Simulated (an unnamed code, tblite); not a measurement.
# ZrO$_{2}$ with GFN1-xTB from a Python script

These are simulated results from tblite 0.8.0, not measurements. The cell began as a database structure and was relaxed with r2SCAN in plane waves (unnamed code). All runs are without spin polarisation.

The symmetry is I4_1/amd (No. 141, tetragonal); conventional cell a = 4.014 Å, c = 10.695 Å, 14.36 Å³ an atom. Zr has 6 O at 2.07–2.15 Å; O has 3 Zr at 2.07–2.15 Å.

tblite solves periodic systems at the zone centre alone, so the script builds a cluster of 3×3×1 conventional cells (108 atoms), which folds in a coarse mesh of k points.

The script, run.py:

```python
import json
from ase import Atoms
from ase.build import make_supercell
from ase.units import Bohr, GPa, Hartree
from tblite.interface import Calculator

atoms = Atoms(['Zr', 'Zr', 'O', 'O', 'O', 'O'],
              cell=[[-2.00694374, 2.00694374, 5.34754124], [2.00694374, -2.00694374, 5.34754124], [2.00694374, 2.00694374, -5.34754124]],
              scaled_positions=[[0.0, 0.0, 0.0], [0.75, 0.25, 0.5], [0.798626221, 0.798626221, 0.0], [0.201373779, 0.201373779, 0.0], [0.951373779, 0.451373779, 0.5], [0.548626221, 0.048626221, 0.5]],
              pbc=True)
cluster = make_supercell(atoms, [[0, 3, 3], [3, 0, 3], [1, 1, 0]])
calc = Calculator('GFN1-xTB', cluster.numbers, cluster.positions / Bohr, lattice=cluster.cell[:] / Bohr, periodic=cluster.pbc)
calc.set('temperature', 0.02 / Hartree)
calc.set('max-iter', 150)
res = calc.singlepoint()
levels = res.get('orbital-energies') * Hartree
nv = round(res.get('orbital-occupations').sum() / 2)
cells = len(cluster) // len(atoms)
out = {'energy_per_cell': res.get('energy') * Hartree / cells, 'homo': levels[nv - 1], 'lumo': levels[nv],
       'stress': (-res.get('virial') * Hartree / cluster.get_volume() / GPa).tolist(), 'charges': res.get('charges')[:len(atoms)].tolist(), 'electrons': 2 * nv / cells}
json.dump(out, open('results.json', 'w'))
for key, value in out.items():
    print(key, value)
```

Command: `python run.py`.

The log:

```
------------------------------------------------------------
  cycle        total energy    energy error   density error
------------------------------------------------------------
      1     -292.1024675671  -2.9240407E+02   1.4144035E+00
      2      345.0427135589   6.3714518E+02   4.0547137E+00
      3     -337.7762982334  -6.8281901E+02   1.0398276E+00
      4     -374.0162234153  -3.6239925E+01   5.6371036E-01
      5     -384.3301805379  -1.0313957E+01   3.9584041E-01
      6     -392.1792766351  -7.8490961E+00   1.8844645E-01
      7     -393.5100293846  -1.3307527E+00   1.1094011E-01
      8     -394.1036814977  -5.9365211E-01   4.0455733E-02
      9     -394.1859424448  -8.2260947E-02   1.0245284E-02
     10     -394.1910903155  -5.1478707E-03   2.4170104E-03
     11     -394.1913809677  -2.9065224E-04   3.7309031E-04
     12     -394.1913866652  -5.6974692E-06   2.0877953E-04
     13     -394.1913887718  -2.1066293E-06   5.4181697E-06
     14     -394.1913887697   2.1157120E-09   1.0392470E-05
------------------------------------------------------------

energy_per_cell -595.9163359607521
homo -11.777474634125003
lumo -9.637154587180136
stress [[-0.000734909514073188, 8.170018734472908e-08, -9.079572183439418e-05], [8.170018731022943e-08, -0.0009084487765469792, -4.006186465928723e-05], [-9.079572183453248e-05, -4.006186465986583e-05, 6.026238330637636]]
charges [0.9950487517274316, 0.9952097839355813, -0.4975969688663522, -0.497587386829935, -0.49761828448141787, -0.49757294367229465]
electrons 32.0
```

The cycle table is in hartree for the whole cluster, and the lines after it are in eV (the energy for one cell). The printed stress is in GPa and positive in compression, and the pressure is its mean diagonal.

GFN1-xTB gives a gap of 2.14 eV. On the same cell, plane-wave PBE (unnamed code, 10×10×10 k points and the special points) gives a gap of 3.94 eV and r2SCAN a gap of 4.49 eV; on shared hosts these took about 17 and 41 core-seconds on the 6-atom cell. Semilocal gaps usually lie below measured ones. xTB was fitted to molecules, so gaps, charges and pressures of solids can be far off, and the gap also depends on the size of the cluster.

The same script was run on cells scaled at fixed shape and fractional coordinates:

```csv
volume (Å³/atom),energy (meV/atom),"pressure (GPa, positive in compression)",gap (eV)
12.64,104.7,19.64,2.11
13.50,28.8,9.24,2.14
14.36,0.0,2.01,2.14
15.22,3.8,-3.11,2.13
16.08,31.0,-6.82,2.11
```

A Birch-Murnaghan fit puts the minimum at 14.66 Å³/atom, 2.1 % above the given cell, with a bulk modulus of 91.3 GPa at fixed shape.

xTB was fitted mostly to molecules, and a small cluster samples few k points, so gaps, pressures and kinks along a curve can be far from a solid's.

Spin-orbit coupling is left out.
